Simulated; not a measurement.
# What moves the gap on the k mesh of KBr?

```xyz
2
Lattice="0.0000 3.2925 3.2925 3.2925 0.0000 3.2925 3.2925 3.2925 0.0000" Properties=species:S:1:pos:R:3 pbc="T T T"
K     0.0000    0.0000    0.0000
Br    3.2925    3.2925    3.2925
```

Atom numbers follow the list: K1, Br2.

The cell is COD entry 1010046, as deposited and not checked against the literature; nothing was relaxed. It is an old determination, and later ones may differ.

All numbers below come from an electronic-structure code, DFT, PBE, all-electron LAPW, scalar-relativistic.

The runs use a Γ-centred 7×7×7 k mesh, Fermi–Dirac smearing of 0.01 eV, basis error target 0.25 meV/atom, no spin polarisation.

Semilocal functionals give too small gaps.

In this reference run the gap on the k mesh is 4.45 eV. Each change below is made alone, on the same k mesh, with fractional coordinates held unless an atom is moved; x, y and z are the Cartesian axes.

Task: Order the changes by the shift of the gap on the k mesh, most negative first.
A. functional lda
B. functional r2scan
C. spin-orbit coupling on
D. equal xy, yz and zx engineering shear strains of -2 %
E. no relativity
F. atom 2 (Br) moved by (0.0289, 0.0289, 0.0289) Å

Result: A (-0.41 eV), C (-0.16 eV), D (-0.05 eV), F (0.00 eV), E (+0.22 eV), B (+0.64 eV).

Time and hardware: 7 timed runs behind this (inputs of 2 atoms) needed 5 to 48 s of wall time each (median 7.3 s), on one thread of Arm Neoverse V1 or Intel Xeon 6975P-C (Granite Rapids), where recorded. Some hosts were shared, so the times are rough. The program was a development build.
